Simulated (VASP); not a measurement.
# Te2Mo (P6_3/mmc) in VASP: notebook, part 2 of 2

VASP 6.6.1.

## (4) Relaxation of cell and atoms, PBE+D3(BJ)

This run uses another cell than the first one, of 24.15 Å³/atom, 0.871 times its volume.

The input, INCAR:

```
PREC     = Accurate       # precision mode
ENCUT    = 600            # plane-wave cutoff, eV
EDIFF    = 1E-7           # SCF threshold, eV
ISMEAR   = 0              # smearing method
SIGMA    = 0.03           # smearing width, eV
LREAL    = False          # projectors in reciprocal space
LASPH    = True           # aspherical terms in the spheres
NELM     = 80             # most SCF steps
ALGO     = Normal         # electronic algorithm
ISIF     = 3              # what is computed and relaxed
LWAVE    = False          # write WAVECAR
LCHARG   = False          # write CHGCAR
GGA      = PE             # functional
IVDW     = 12             # dispersion correction
IBRION   = 2              # ionic algorithm
NSW      = 90             # ionic steps
EDIFFG   = -0.005         # ionic threshold
KPAR     = 2
```

The input, KPOINTS:

```
Automatic mesh
0
Gamma
  9 9 2
```

The input, POSCAR:

```
Te2Mo                                   
1.0
    3.4956786073     -0.0000000000     -0.0000000000
   -1.7478393037      3.0273464774      0.0000000000
    0.0000000000      0.0000000000     13.6948373959
  Te              Mo            
     4     2
Direct
     0.3333333332999970    0.6666666667000030    0.6172428414137772
     0.6666666667000030    0.3333333332999970    0.1172428414137770
     0.3333333332999970    0.6666666667000030    0.8827571585862228
     0.6666666667000030    0.3333333332999970    0.3827571585862231
     0.3333333332999970    0.6666666667000030    0.2500000000000000
     0.6666666667000030    0.3333333332999970    0.7500000000000000
```

Potentials or basis: VASP PAW PBE potentials, release 64 (Te, Mo_sv).

Started as:

```sh
$ cat potpaw_PBE.64/Te/POTCAR potpaw_PBE.64/Mo_sv/POTCAR > POTCAR
$ mpirun -np 2 vasp_std > vasp.out
```

OUTCAR:

```text
PREC = Accurate
   ENCUT = 600
   EDIFF = 1E-7
   ISMEAR = 0
   LREAL = False
   LASPH = True
   NELM = 80
   ISIF = 3
   GGA = PE
   IVDW = 12
   IBRION = 2
   NSW = 90
   EDIFFG = -0.005
 IVDW          = 12

 ion  position               nearest neighbor table
   1  0.333  0.667  0.617-   6 2.72   6 2.72   6 2.72   3 3.64
   2  0.667  0.333  0.117-   5 2.72   5 2.72   5 2.72   4 3.64
   3  0.333  0.667  0.883-   6 2.72   6 2.72   6 2.72   1 3.64
   4  0.667  0.333  0.383-   5 2.72   5 2.72   5 2.72   2 3.64
   5  0.333  0.667  0.250-   2 2.72   4 2.72   2 2.72   4 2.72   2 2.72   4 2.72
   6  0.667  0.333  0.750-   1 2.72   3 2.72   1 2.72   3 2.72   1 2.72   3 2.72

  LATTYP: Found a hexagonal cell.
 ALAT       =     3.4956786073
 C/A-ratio  =     3.9176477401

  Lattice vectors:

 A1 = (   3.4956786073,   0.0000000000,   0.0000000000)
 A2 = (  -1.7478393037,   3.0273464774,   0.0000000000)
 A3 = (   0.0000000000,   0.0000000000,  13.6948373959)

Analysis of symmetry for initial positions (statically):
=====================================================================
 Subroutine PRICEL returns:
 Original cell was already a primitive cell.

 Routine SETGRP: Setting up the symmetry group for a
 hexagonal supercell.

 Subroutine GETGRP returns: Found 24 space group operations
 (whereof 12 operations were pure point group operations)
 out of a pool of 24 trial point group operations.

The static configuration has the point symmetry D_3d.
 The point group associated with its full space group is D_6h.

Analysis of symmetry for dynamics (positions and initial velocities):
=====================================================================
 Subroutine PRICEL returns:
[... 137 lines left out ...]
     AMIX_MAG =   1.60;   BMIX_MAG =  1.00
  volume/ion in A,a.u.               =      24.15       163.00
  Fermi-wavevector in a.u.,A,eV,Ry     =   1.163302  2.198322 18.412375  1.353271
  Thomas-Fermi vector in A             =   2.299853
   LORBIT       =      0    0 simple, 1 ext, 2 COOP (PROOUT), +10 PAW based schemes
   GGA     = PE    functional components
   LHFCALC =     F    Hartree Fock is set to
   AEXX    =    0.0000 exact exchange contribution
   IVDW    =    12    specifies the selected vdW correction
   LEPSILON=     F    determine dielectric tensor
   LRPA    =     F    only Hartree local field effects (RPA)
 conjugate gradient relaxation of ions
 non-spin polarized calculation
 Gauss-broadening in eV      SIGMA  =   0.03
  energy-cutoff  :      600.00
  volume of cell :      144.93
 maximum number of plane-waves:      4874
 NGX is ok and might be reduce to    28
   NGX = 13   NGY = 13   NGZ = 55

 number of electron      51.9999998 magnetization

 Free energy of the ion-electron system (eV)
  ---------------------------------------------------
  ext. energy  EPLUGINS =         0.00000000
  ---------------------------------------------------
  free energy    TOTEN  =       -35.90390708 eV

  energy without entropy =      -35.90390708  energy(sigma->0) =      -35.90390708

 E-fermi :   8.8496     XC(G=0): -10.6463

 val. band max:        8.6431508218   @ k =   0.0000   0.0000   0.0000
 cond. band min:       9.3083943225   @ k =   0.2222   0.2222   0.0000
 fundamental gap:      0.6652435007
 Fermi energy:         8.8495618515

 k-point     1 :       0.0000    0.0000    0.0000
  band No.  band energies     occupation
      1     -52.2103      2.00000
      2     -52.2103      2.00000
      3     -26.3881      2.00000
      4     -26.3881      2.00000
      5     -26.2461      2.00000
      6     -26.2461      2.00000
[... 805 lines left out ...]
     30      10.1463      0.00000
     31      10.9989      0.00000

------------------------ aborting loop because EDIFF is reached ----------------------------------------

 Edisp (eV)   -3.32668

 E8    (eV) :    -1.5328

  FORCE on cell =-STRESS in cart. coord.  units (eV):
  Direction    XX          YY          ZZ          XY          YZ          ZX
  --------------------------------------------------------------------------------------
  -------------------------------------------------------------------------------------
  Total      -0.02159    -0.02159    -0.00277     0.00000    -0.00000    -0.00000
  in kB      -0.23867    -0.23867    -0.03060     0.00000    -0.00000    -0.00000
  external pressure =       -0.17 kB  Pullay stress =        0.00 kB

 VOLUME and BASIS-vectors are now :
 -----------------------------------------------------------------------------
  energy-cutoff  :      600.00
  volume of cell :      144.93
      direct lattice vectors                 reciprocal lattice vectors
     3.495678607  0.000000000  0.000000000     0.286067489  0.165161142  0.000000000
    -1.747839304  3.027346477  0.000000000     0.000000000  0.330322283  0.000000000
     0.000000000  0.000000000 13.694837396     0.000000000  0.000000000  0.073020217

 POSITION                                       TOTAL-FORCE (eV/Angst)
 -----------------------------------------------------------------------------------
     -0.00000      2.01823      8.45304        -0.000000     -0.000000     -0.003043
      1.74784      1.00912      1.60562        -0.000000     -0.000000     -0.003043
     -0.00000      2.01823     12.08922        -0.000000     -0.000000      0.003043
      1.74784      1.00912      5.24180        -0.000000     -0.000000      0.003043
     -0.00000      2.01823      3.42371        -0.000000      0.000000      0.000000
      1.74784      1.00912     10.27113         0.000000     -0.000000      0.000000
 -----------------------------------------------------------------------------------
    total drift:                                0.000000     -0.000000      0.000000

  FREE ENERGIE OF THE ION-ELECTRON SYSTEM (eV)
  ---------------------------------------------------
  free  energy   TOTEN  =       -39.2305895571 eV

  energy  without entropy=      -39.2305895571  energy(sigma->0) =      -39.23058956

 reached required accuracy - stopping structural energy minimisation
```

Wall time 46 s (2 MPI ranks of AMD EPYC 9R45 (Zen 5), shared host); peak memory 0.33 GiB.

What came out:

* Free energy: -39.2306 eV
* Pressure after relaxing: 0.0 GPa
* Largest force after relaxing: 0.003 eV/Å
* Band gap on the k mesh: 0.67 eV, indirect (least direct gap 1.03 eV)
* Dispersion energy per atom: -0.554 eV

Forces in eV/Å, atoms in the order of the input:
```
Te   0.000  0.000 -0.003
Te   0.000  0.000 -0.003
Te   0.000  0.000  0.003
Te   0.000  0.000  0.003
Mo   0.000  0.000  0.000
Mo   0.000  0.000  0.000
```

Final structure:
```
Te Mo
1.0
     3.49568    0.00000    0.00000
    -1.74784    3.02735    0.00000
     0.00000    0.00000   13.69484
Te Mo
4 2
Cartesian
  0.0000 2.0182 8.4530
  1.7478 1.0091 1.6056
  0.0000 2.0182 12.0892
  1.7478 1.0091 5.2418
  0.0000 2.0182 3.4237
  1.7478 1.0091 10.2711
```

Levels at points of the mesh, in eV from the valence-band top:
| k point | band 23 | band 24 | band 25 | band 26 | band 27 | band 28 | band 29 | band 30 |
| --- | --- | --- | --- | --- | --- | --- | --- | --- |
| (0.00, 0.00, 0.00) | -1.01 | -1.01 | -0.17 | 0.00 | 2.87 | 2.87 | 3.06 | 3.06 |
| (0.00, 0.00, 0.50) | -1.04 | -1.04 | -0.05 | -0.05 | 2.91 | 2.91 | 2.91 | 2.91 |

Caveat: the relaxation stopped at its first step, so nothing moved; spin-orbit coupling is left out, which moves the levels of the heavy elements; an odd mesh through Γ misses points on the zone boundary, where band edges often lie.

## (5) Relaxation of cell and atoms, rev-vdW-DF2

This run uses another cell than the first one, of 24.96 Å³/atom, 0.901 times its volume.

The input, INCAR:

```
SYSTEM = Te2Mo
AGGAC = 0.0
ALGO = Normal
EDIFF = 1E-6
EDIFFG = -0.01
ENCUT = 600
GGA = MK
IBRION = 2
ISIF = 3
ISMEAR = 0
KPAR = 2
LASPH = .TRUE.
LCHARG = .FALSE.
LREAL = .FALSE.
LUSE_VDW = .TRUE.
LWAVE = .FALSE.
NELM = 80
NSW = 90
PARAM1 = 0.1234
PARAM2 = 0.711357
PREC = Accurate
SIGMA = 0.03
ZAB_VDW = -1.8867
```

The input, KPOINTS:

```
k-points
0
G
  9 9 2
  0 0 0
```

The input, POSCAR:

```
Te2Mo
1.0
    3.5182000000      0.0000000000      0.0000000000
   -1.7591000000      3.0468505756      0.0000000000
    0.0000000000      0.0000000000     13.9736000000
Te Mo
4 2
Direct
    0.3333333333      0.6666666667      0.6210000000
    0.6666666667      0.3333333333      0.1210000000
    0.3333333333      0.6666666667      0.8790000000
    0.6666666667      0.3333333333      0.3790000000
    0.3333333333      0.6666666667      0.2500000000
    0.6666666667      0.3333333333      0.7500000000
```

Started as:

```sh
$ cat potpaw_PBE.64/Te/POTCAR potpaw_PBE.64/Mo_sv/POTCAR > POTCAR
$ mpirun -np 2 vasp_std > vasp.out
```

It took 16 min on 2 MPI ranks of Intel Xeon Platinum 8488C (Sapphire Rapids), shared host; peak memory 0.78 GiB.

Results (log left out):

```
Free energy                            : -24.3341 eV
Relaxed volume                         : 25.31 Å³/atom
Relaxed cell                           : a = 3.533 Å, b = 3.533 Å, c = 14.048 Å, α = 90.00°, β = 90.00°, γ = 120.00°
Space group after relaxing (to 0.05 Å) : P6_3/mmc (No. 194)
Energy gained by relaxing              : 2.2 meV/atom
Ionic steps                            : 7
Pressure after relaxing                : 0.1 GPa
Band gap on the k mesh                 : 0.77 eV, indirect (least direct gap 1.03 eV)
```

Forces in eV/Å, atoms in the order of the input:
```
Te   0.000  0.000  0.002
Te   0.000  0.000  0.002
Te   0.000  0.000 -0.002
Te   0.000  0.000 -0.002
Mo   0.000  0.000  0.000
Mo   0.000  0.000  0.000
```

Step by step:
| step | energy change (eV) | largest force (eV/Å) | pressure (GPa) | volume (Å³) |
| --- | --- | --- | --- | --- |
| 1 | 0.0000 | 0.2480 | 1.66 | 149.79 |
| 2 | 0.0253 | 0.4388 | -2.60 | 155.47 |
| 3 | -0.0132 | 0.0183 | 0.02 | 151.85 |
| 4 | -0.0132 | 0.0130 | 0.00 | 151.81 |
| 5 | -0.0099 | 0.1142 | 0.85 | 150.80 |
| 6 | -0.0132 | 0.0083 | 0.09 | 151.77 |
| 7 | -0.0133 | 0.0020 | 0.06 | 151.88 |

Final structure:
```
CELL_PARAMETERS angstrom
3.53329 0.00000 0.00000
-1.76664 3.05992 0.00000
0.00000 0.00000 14.04815
ATOMIC_POSITIONS crystal
Te 0.33333 0.66667 0.62074
Te 0.66667 0.33333 0.12074
Te 0.33333 0.66667 0.87926
Te 0.66667 0.33333 0.37926
Mo 0.33333 0.66667 0.25000
Mo 0.66667 0.33333 0.75000
```

Levels at points of the mesh, in eV from the valence-band top:
| k point | band 23 | band 24 | band 25 | band 26 | band 27 | band 28 | band 29 | band 30 |
| --- | --- | --- | --- | --- | --- | --- | --- | --- |
| (0.00, 0.00, 0.00) | -0.98 | -0.98 | -0.32 | 0.00 | 2.85 | 2.85 | 2.98 | 2.98 |
| (0.00, 0.00, 0.50) | -1.00 | -1.00 | -0.08 | -0.08 | 2.88 | 2.88 | 2.88 | 2.88 |

Caveat: the PAW data sets were made with another functional, which shifts forces and pressure a little; spin-orbit coupling is left out, which moves the levels of the heavy elements; an odd mesh through Γ misses points on the zone boundary, where band edges often lie.

## (6) Relaxation of cell and atoms, rev-vdW-DF2

This run uses another cell than the first one, of 25.31 Å³/atom, 0.913 times its volume.

INCAR, as its differences from that of step 5:

```diff
@@ -3,4 +3,4 @@
 ALGO = Normal
-EDIFF = 1E-6
-EDIFFG = -0.01
+EDIFF = 1E-7
+EDIFFG = -0.005
 ENCUT = 600
```

KPOINTS is that of step 5.

The input, POSCAR:

```
Te2Mo                                   
1.0
    3.5332883511      0.0000000000     -0.0000000000
   -1.7666441755      3.0599174710     -0.0000000000
    0.0000000000     -0.0000000000     14.0481528708
  Te              Mo            
     4     2
Direct
     0.3333333332999970    0.6666666667000030    0.6207380608200002
     0.6666666667000030    0.3333333332999970    0.1207380608200001
     0.3333333332999970    0.6666666667000030    0.8792619391799998
     0.6666666667000030    0.3333333332999970    0.3792619391799999
     0.3333333332999970    0.6666666667000030    0.2500000000000000
     0.6666666667000030    0.3333333332999970    0.7500000000000000
```

Potentials or basis: VASP PAW PBE potentials, release 64 (Te, Mo_sv).

Started as:

```sh
$ cat potpaw_PBE.64/Te/POTCAR potpaw_PBE.64/Mo_sv/POTCAR > POTCAR
$ mpirun -np 2 vasp_std > vasp.out
```

OUTCAR:

```text
SYSTEM = Te2Mo
   EDIFF = 1E-7
   EDIFFG = -0.005
   ENCUT = 600
   GGA = MK
   IBRION = 2
   ISIF = 3
   ISMEAR = 0
   LASPH = .TRUE.
   LREAL = .FALSE.
   NELM = 80
   NSW = 90
   PREC = Accurate

 ion  position               nearest neighbor table
   1  0.333  0.667  0.621-   6 2.73   6 2.73   6 2.73   3 3.63
   2  0.667  0.333  0.121-   5 2.73   5 2.73   5 2.73   4 3.63
   3  0.333  0.667  0.879-   6 2.73   6 2.73   6 2.73   1 3.63
   4  0.667  0.333  0.379-   5 2.73   5 2.73   5 2.73   2 3.63
   5  0.333  0.667  0.250-   2 2.73   4 2.73   2 2.73   4 2.73   2 2.73   4 2.73
   6  0.667  0.333  0.750-   1 2.73   3 2.73   1 2.73   3 2.73   1 2.73   3 2.73

  LATTYP: Found a hexagonal cell.
 ALAT       =     3.5332883511
 C/A-ratio  =     3.9759429389

  Lattice vectors:

 A1 = (   3.5332883511,   0.0000000000,   0.0000000000)
 A2 = (  -1.7666441755,   3.0599174710,   0.0000000000)
 A3 = (   0.0000000000,   0.0000000000,  14.0481528708)

Analysis of symmetry for initial positions (statically):
=====================================================================
 Subroutine PRICEL returns:
 Original cell was already a primitive cell.

 Routine SETGRP: Setting up the symmetry group for a
[... 166 lines left out ...]
  volume of cell :      151.88
 maximum number of plane-waves:      5097
   NGX = 15   NGY = 15   NGZ = 57

--------------------------------------- Ionic step        1  -------------------------------------------

 number of electron      52.0000003 magnetization

 Free energy of the ion-electron system (eV)
  ---------------------------------------------------
  ext. energy  EPLUGINS =         0.00000000
  ---------------------------------------------------
  free energy    TOTEN  =       -24.33452048 eV

  energy without entropy =      -24.33452048  energy(sigma->0) =      -24.33452048

------------------------ aborting loop because EDIFF is reached ----------------------------------------

  FORCE on cell =-STRESS in cart. coord.  units (eV):
  Direction    XX          YY          ZZ          XY          YZ          ZX
  --------------------------------------------------------------------------------------
  -------------------------------------------------------------------------------------
  Total        0.0498894      0.0498894      0.0568690      0.0000000      0.0000000      0.0000000
  in kB        0.5262730      0.5262730      0.5998989      0.0000000      0.0000000      0.0000000
  external PRESSURE =       0.5508149 kB  Pullay stress =       0.0000000 kB
[... 239 lines left out ...]
--------------------------------------- Ionic step        7  -------------------------------------------

 number of electron      52.0000003 magnetization

 Free energy of the ion-electron system (eV)
  ---------------------------------------------------
  ext. energy  EPLUGINS =         0.00000000
  ---------------------------------------------------
  free energy    TOTEN  =       -24.33458528 eV

  energy without entropy =      -24.33458528  energy(sigma->0) =      -24.33458528

 E-fermi :   7.9585     XC(G=0): -10.4162

 val. band max:        7.8335729709   @ k =   0.0000   0.0000   0.0000
 cond. band min:       8.6064912042   @ k =   0.2222   0.2222   0.0000
 fundamental gap:      0.7729182333
 Fermi energy:         7.9584752469

 k-point     1 :       0.0000    0.0000    0.0000
  band No.  band energies     occupation
      1     -52.9472      2.00000
      2     -52.9472      2.00000
      3     -27.1261      2.00000
      4     -27.1260      2.00000
      5     -27.0037      2.00000
      6     -27.0037      2.00000
[... 842 lines left out ...]
  energy  without entropy=      -24.3345852803  energy(sigma->0) =      -24.33458528

Total vdW correction in eV:      7.5464895

 reached required accuracy - stopping structural energy minimisation
```

OSZICAR:

```text
N       E                     dE             d eps       ncg     rms          rms(c)
DAV:   1     0.454855421321E+03    0.45486E+03   -0.29102E+04  1704   0.168E+03
DAV:   2     0.159988723262E+01   -0.45326E+03   -0.44397E+03  1828   0.367E+02
DAV:   3    -0.248170902273E+02   -0.26417E+02   -0.25888E+02  1864   0.736E+01
DAV:   4    -0.256061482491E+02   -0.78906E+00   -0.78501E+00  1898   0.125E+01
[... 65 lines left out ...]
DAV:   3    -0.243346018293E+02    0.19114E-03   -0.10565E-03  1628   0.127E-01    0.311E-02
DAV:   4    -0.243345893629E+02    0.12466E-04   -0.11904E-04  1717   0.487E-02    0.292E-02
DAV:   5    -0.243345856153E+02    0.37476E-05   -0.17948E-05  1884   0.216E-02    0.307E-02
DAV:   6    -0.243345853551E+02    0.26021E-06   -0.15863E-06  1591   0.599E-03    0.115E-02
DAV:   7    -0.243345852803E+02    0.74757E-07   -0.31302E-07  1264   0.282E-03
   7 F= -.24334585E+02 E0= -.24334585E+02  d E =-.243674E-04
```

Wall time 15 min (2 MPI ranks of Intel Xeon Platinum 8488C (Sapphire Rapids), shared host); peak memory 0.78 GiB.

Results:

- Free energy: -24.3346 eV
- Relaxed volume: 25.37 Å³/atom
- Relaxed cell: a = 3.535 Å, b = 3.535 Å, c = 14.067 Å, α = 90.00°, β = 90.00°, γ = 120.00°
- Space group after relaxing (to 0.05 Å): P6_3/mmc (No. 194)
- Energy gained by relaxing: 0.0 meV/atom
- Ionic steps: 7
- Pressure after relaxing: 0.0 GPa
- Band gap on the k mesh: 0.77 eV, indirect (least direct gap 1.02 eV)

Final structure:
```
Te Mo
1.0
     3.53462    0.00000    0.00000
    -1.76731    3.06107    0.00000
     0.00000    0.00000   14.06718
Te Mo
4 2
Cartesian
  0.0000 2.0407 8.7347
  1.7673 1.0204 1.7011
  0.0000 2.0407 12.3661
  1.7673 1.0204 5.3325
  0.0000 2.0407 3.5168
  1.7673 1.0204 10.5504
```

Levels at points of the mesh, in eV from the valence-band top:
| k point | band 22 | band 23 | band 24 | band 25 | band 26 | band 27 | band 28 | band 29 | band 30 | band 31 |
| --- | --- | --- | --- | --- | --- | --- | --- | --- | --- | --- |
| (0.00, 0.00, 0.00) | -1.01 | -0.98 | -0.98 | -0.33 | 0.00 | 2.85 | 2.85 | 2.98 | 2.98 | 3.05 |
| (0.00, 0.00, 0.50) | -1.00 | -1.00 | -1.00 | -0.08 | -0.08 | 2.88 | 2.88 | 2.88 | 2.88 | 3.20 |

Caveat: the PAW data sets were made with another functional, which shifts forces and pressure a little; spin-orbit coupling is left out, which moves the levels of the heavy elements; an odd mesh through Γ misses points on the zone boundary, where band edges often lie.

## (7) The runs side by side

| level | gap on the mesh (eV) | pressure (GPa) |
| --- | --- | --- |
| PBE | 1.03 | 0.0 |
| PBE+D3(BJ) | 0.67 | 0.0 |
| rev-vdW-DF2 | 0.77 | 0.0 |

Alike in all rows: task relaxation of cell and atoms; potentials or basis VASP PAW PBE potentials, release 64 (Te, Mo_sv); no spin polarisation; cell relaxed; k mesh 9 × 9 × 2; cutoff (eV) 600; smearing gaussian 0.03 eV.

Caveats: spin-orbit coupling is left out, which moves the levels of the heavy elements; an odd mesh through Γ misses points on the zone boundary, where band edges often lie; the relaxation stopped at its first step, so nothing moved (some runs); this functional lacks dispersion, which binds the layers, so the pressure and a relaxed spacing across them are unreliable (some runs); the PAW data sets were made with another functional, which shifts forces and pressure a little (some runs).

Absolute energies hang on the potentials; compare differences alone.
